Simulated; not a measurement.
The system is P.

```
P
1.0
     1.64774   -5.46504    0.00000
     1.64774    5.46504    0.00000
     0.00000    0.00000    4.54364
P
4
Direct
  0.90414 0.09586 0.58882
  0.09586 0.90414 0.41118
  0.59586 0.40414 0.08882
  0.40414 0.59586 0.91118
```

Base run:

* Program: an electronic-structure code
* Functional: PBEsol
* Potentials or basis: all-electron LAPW, scalar-relativistic
* Cutoff: 222 eV (chosen from the basis error)
* Basis error allowed: 0.002 eV/atom
* k mesh: 8 × 8 × 6
* Occupations: fermi-dirac, width 0.05 eV
* Spin: no spin polarisation

Its results: band gap on the k mesh 0.01 eV, direct; pressure -0.6 GPa; largest force 0.294 eV/Å.

Task: The run is repeated on the same cell with these changes: functional from PBEsol to r2SCAN. What comes out?

Result: Band gap on the k mesh 0.24 eV, direct; pressure 0.7 GPa; largest force 0.089 eV/Å.

r2SCAN gives the wider gap, since meta-GGAs in the generalised Kohn-Sham scheme recover part of the derivative discontinuity.

Wall time of the runs with 4 atoms in the input: r2SCAN band structure, 26 s; PBEsol band structure, 27 s. They ran on 2 threads of Intel Xeon Platinum 8259CL (Skylake/Cascade Lake). This isn't a like-for-like benchmark. The hosts were shared, and the program was a development build.
